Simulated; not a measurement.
A plane-wave DFT run (scalar-relativistic PAW potentials unless the input names others): input and command.

```yaml
crystal:
  lattice:
    - [-3.6578411923, 0.0, 0.0]
    - [-1.8289205962, -3.1677833955, 0.0]
    - [0.0, 0.0, 16.7097551096]
  atoms:
    - { symbol: Ga, position: [0.3333333333, 0.3333333333, 0.3092674585] }
    - { symbol: Ga, position: [0.6666666667, 0.6666666667, 0.6608099007] }
    - { symbol: Ga, position: [0.6666666667, 0.6666666667, 0.8064955205] }
    - { symbol: Ga, position: [0.3333333333, 0.3333333333, 0.1635818387] }
    - { symbol: Se, position: [0.6666666667, 0.6666666667, 0.3818681951] }
    - { symbol: Se, position: [0.3333333333, 0.3333333333, 0.5882091641] }
    - { symbol: S, position: [0.3333333333, 0.3333333333, 0.8689469225] }
    - { symbol: S, position: [0.6666666667, 0.6666666667, 0.1011304367] }
basis:
  ecutwfc: 420
kpoints:
  mp_grid: { grid: [8, 8, 2] }
hamiltonian:
  xc: pbesol
scf:
  occupations: { method: fixed }
  max_iter: 75
output:
  forces: true
  eigenvalues: true
  stress: true
```

```bash
dft run input.yaml --threads 2 --pin off --max-ram 5120MiB --backend cpu --events-out ev --progress --plain --runs-dir out
```

Abridged log:
```
Basis set: ecut = 420 eV, 3739 PW (Γ), exchange–correlation on 50×50×240 points (8 copies of the dense FFT grid, shifted against one another)
Bands: 58, of which v1, the nominal top of the filled ones, is band 48 counted from 1 (47 counted from 0)
Symmetry: 12 space group operations
k-points: 20 of 128
SCF iter   1: F=—  HF=-27595.793700 eV  |F-HF|=—  |Δ(HF+E_count)|=         —  Δρ=3.79e-3  dr2=5.96e-2  ethr=1.77e-3  ⟨swp⟩=4.8  Hψ=4036  notcnv=0  defer=152
SCF iter   2: F=—  HF=-27595.780691 eV  |F-HF|=—  |Δ(HF+E_count)|=   1.30e-2  Δρ=1.54e-3  dr2=6.54e-3  ethr=6.21e-5  ⟨swp⟩=2.5  Hψ=1783  notcnv=0  defer=160
SCF iter   3: F=—  HF=-27595.779853 eV  |F-HF|=—  |Δ(HF+E_count)|=   8.39e-4  Δρ=7.22e-4  dr2=1.95e-3  ethr=6.82e-6  ⟨swp⟩=2.0  Hψ=1335  notcnv=0  defer=100
automatic band count: iteration 3 solves 55 bands in place of 58: the levels show a gap, and the empty bands left out lie too high to hold charge; the band table lists the bands solved (type scf.n_extra_bands for more)
SCF iter   4: F=—  HF=-27595.779765 eV  |F-HF|=—  |Δ(HF+E_count)|=   8.80e-5  Δρ=2.90e-4  dr2=4.19e-4  ethr=2.04e-6  ⟨swp⟩=2.1  Hψ=1265  notcnv=0  defer=100
SCF iter   5: F=—  HF=-27595.779770 eV  |F-HF|=—  |Δ(HF+E_count)|=   5.11e-6  Δρ=9.47e-5  dr2=1.75e-5  ethr=4.36e-7  ⟨swp⟩=2.0  Hψ=1250  notcnv=0  defer=67
SCF iter   6: F=—  HF=-27595.779808 eV  |F-HF|=—  |Δ(HF+E_count)|=   3.81e-5  Δρ=3.32e-5  dr2=2.59e-6  ethr=1.82e-8  ⟨swp⟩=2.0  Hψ=1809  notcnv=0  defer=57
SCF iter   7: F=—  HF=-27595.779807 eV  |F-HF|=—  |Δ(HF+E_count)|=   1.14e-6  Δρ=1.62e-5  dr2=4.04e-7  ethr=2.70e-9  ⟨swp⟩=2.0  Hψ=1803  notcnv=0  defer=57
SCF iter   8: F=-27595.779807 eV  HF=-27595.779807 eV  |F-HF|=5.24e-8  |Δ(HF+E_count)|=   3.61e-7  Δρ=3.62e-6  dr2=2.99e-8  ethr=1.04e-10  ⟨swp⟩=10.5  Hψ=5050  notcnv=0
SCF 1 converged in 8 iterations: F = -27595.779807 eV  dr2 = 2.99e-8
SCF converged after 8 iterations
Free energy (F): -27595.779807 eV
Harris-Foulkes:  -27595.779807 eV  (|F-HF|=5.24e-8)
Internal energy: -27595.779807 eV  (E = F + TS)
E sigma→0 (E₀):  -27595.779807 eV
Fermi energy:    5.837241 eV
--- Forces (eV/Å), atoms counted from 1 ---
  atom   1  Ga     0.00000000     0.00000000     0.00089438
  atom   2  Ga     0.00000000     0.00000000    -0.00089438
  atom   3  Ga     0.00000000     0.00000000    -0.00231719
  atom   4  Ga     0.00000000     0.00000000     0.00231719
  atom   5  Se     0.00000000     0.00000000    -0.00263015
  atom   6  Se     0.00000000     0.00000000     0.00263015
  atom   7  S      0.00000000     0.00000000     0.01443760
  atom   8  S      0.00000000     0.00000000    -0.01443760
--- Stress (GPa, compression-positive) ---
       -0.021910       0.000000       0.000000
        0.000000      -0.021910       0.000000
        0.000000       0.000000      -0.079916
  P = ⅓ Tr σ = -0.0412 GPa (-0.412 kbar)
```

One setting here is unusual or wrong in general: fixed occupations typed without regard to the gap (scf.occupations: {"method": "gaussian", "width": 0.05} → {"method": "fixed"}). For this cell it did little harm to the result: the run converged in 8 SCF iterations (reference: 8) with an energy at zero smearing within 0.01 meV/atom of the reference's, pressure -0.04 GPa, largest force 0.014 eV/Å, gap on the mesh 1.59 eV. A reference run from the same start on usual settings converged with pressure -0.04 GPa, largest force 0.014 eV/Å, gap on the mesh 1.59 eV.

It took 6 s on 2 threads of Arm Neoverse V1 (shared host), peak memory 0.53 GiB.